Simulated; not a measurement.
Runs of the program on AgBr. Symmetry: Fm-3m, No. 225, cubic system. The conventional cell has a = 5.740 Å, b = 5.740 Å, c = 5.740 Å, α = 90.00°, β = 90.00°, γ = 90.00°. Ag (site symmetry m-3m) has 6 Br at 2.87 Å as nearest neighbours. Around Br (site symmetry m-3m) lie 6 Ag at 2.87 Å.

| task | level | U | cell | k mesh | cutoff (eV) | points for each segment of the path | hubbard projectors | double counting | mesh quality | gap on the mesh (eV) | pressure (GPa) | relaxed volume (Å³/atom) |
| --- | --- | --- | --- | --- | --- | --- | --- | --- | --- | --- | --- | --- |
| band structure | PBEsol+U | Ag d U = 1 eV | as given | 8 × 8 × 8 | 420 | 14 | ortho-atomic (the default) | fll (the default) | not flagged | 0.68 | -1.5 | - |
| relaxation of cell and atoms | BPBE | - | relaxed | 8 × 8 × 8 | 420 | - | - | - | not flagged | (d) | 0.0 | 24.84 |
| single point | PBE | - | as given | 8 × 8 × 8 | 600 | - | - | - | not flagged | 0.67 | 2.3 | - |
| relaxation of cell and atoms | B3LYP | - | relaxed | 4 × 4 × 4 | 420 | - | - | - | coarse | 2.35 | 0.0 | 26.60 |
| relaxation of cell and atoms | RPBE+D3(BJ) | - | relaxed | 8 × 8 × 8 | 420 | - | - | - | not flagged | (a) | 0.0 | (b) |
| relaxation of cell and atoms | revPBE | - | relaxed | 8 × 8 × 8 | 420 | - | - | - | not flagged | 0.85 | 0.0 | 26.31 |
| relaxation of cell and atoms | PBEsol+D4 | - | relaxed | 8 × 8 × 8 | 420 | - | - | - | not flagged | 0.50 | 0.0 | (c) |

Alike in all rows: potentials or basis built-in PAW; no spin polarisation; smearing fermi-dirac 0.05 eV.

Question: Estimate the missing entries.

Answer: (a) 0.87; (b) 19.92; (c) 22.22; (d) 0.69.

Caveats: some runs use coarse meshes; the PAW data sets come from PBE, with cores solved anew for the run's functional, which leaves a small shift of forces and pressure (some runs); the plane-wave basis is chosen anew once the cell has moved, so the energies of steps on either side of that aren't comparable (some runs); the volume moved by +12 % from the deposited cell, more than functionals usually miss (some runs); the volume moved by over 15 % (some runs); the volume moved by -16 % from the deposited cell, more than functionals usually miss (some runs); the volume moved by +11 % from the deposited cell, more than functionals usually miss (some runs).

A k mesh can miss the band edges, and the runs leave out spin-orbit coupling on Ag, Br.

Wall time of the runs with 2 atoms in the input: PBEsol+D4 cell relaxation, 2.2 s; RPBE+D3(BJ) cell relaxation, 2.2 s; PBE single point, 2.4 s; BPBE cell relaxation, 5 s; PBEsol+U band structure, 6.3 s; revPBE cell relaxation, 8.4 s; B3LYP cell relaxation, 24 s. They ran on 2 threads of various Arm Neoverse and Intel Xeon processors. Launch command of the longest: `dft run input.yaml --threads 2 --pin off --max-ram 5632MiB --backend cpu --events-out ev --progress --plain --runs-dir out`. The times give a sense of scale, and aren't a controlled comparison. The hosts were shared with other jobs. The program was a development build.
